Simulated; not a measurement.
Crystal: TiTe2.

```
CELL_PARAMETERS angstrom
3.77700 0.00000 0.00000
-1.88850 3.27098 0.00000
0.00000 0.00000 6.49800
ATOMIC_POSITIONS crystal
Te 0.33333 0.66667 0.73720
Te 0.66667 0.33333 0.26280
Ti 0.00000 0.00000 0.00000
```

```yaml
Program: an electronic-structure code
Task: relaxation of cell and atoms
Functional: RPBE
Potentials_or_basis: all-electron LAPW, scalar-relativistic
Basis_error_allowed: 0.002 eV/atom
k_mesh: 8 × 8 × 4
Occupations: fermi-dirac, width 0.05 eV
Spin: no spin polarisation
```

At the start: volume 26.76 Å³/atom.

Where does the relaxation end?

Over 14 steps the energy falls by 49.4 meV/atom and the volume is 38.59 Å³/atom (+44.2 %); space group P-3m1 (No. 164, to 0.05 Å).

Step by step:
```tsv
step	energy change (eV)	largest force (eV/Å)	volume (Å³)
1	0.0000	0.0896	80.28
2	-0.0615	0.0505	89.47
3	-0.0789	0.0427	90.13
4	-0.1008	0.0728	92.49
5	-0.1190	0.0196	95.80
6	-0.1322	0.0188	100.71
7	-0.1408	0.0043	104.49
8	-0.1449	0.0039	107.23
9	-0.1473	0.0382	111.07
10	-0.1479	0.0012	113.08
11	-0.1481	0.0038	114.78
12	-0.1481	0.0017	115.52
13	-0.1482	0.0005	115.77
14	-0.1481	0.0004	115.77
```

Final structure:
```
Te Ti
1.0
     3.81062    0.00000    0.00000
    -1.90531    3.30009    0.00000
     0.00000    0.00000    9.20625
Te Ti
2 1
Direct
  0.33333 0.66667 0.81090
  0.66667 0.33333 0.18910
  0.00000 0.00000 0.00000
```

Caveat: the volume moved by over 15 %; this functional lacks dispersion, which binds the layers, so the pressure and a relaxed spacing across them are unreliable, and here the layers came unbound.

Cost: the RPBE cell relaxation behind this (3 atoms in its input) took 2.4 min on 2 threads of Arm Neoverse V2, with a peak memory of 0.44 GiB. Command: `dft run input.yaml --threads 2 --pin off --max-ram 6144MiB --backend cpu --events-out ev --progress --plain --runs-dir out`. The host was shared with other jobs. The program was a development build.
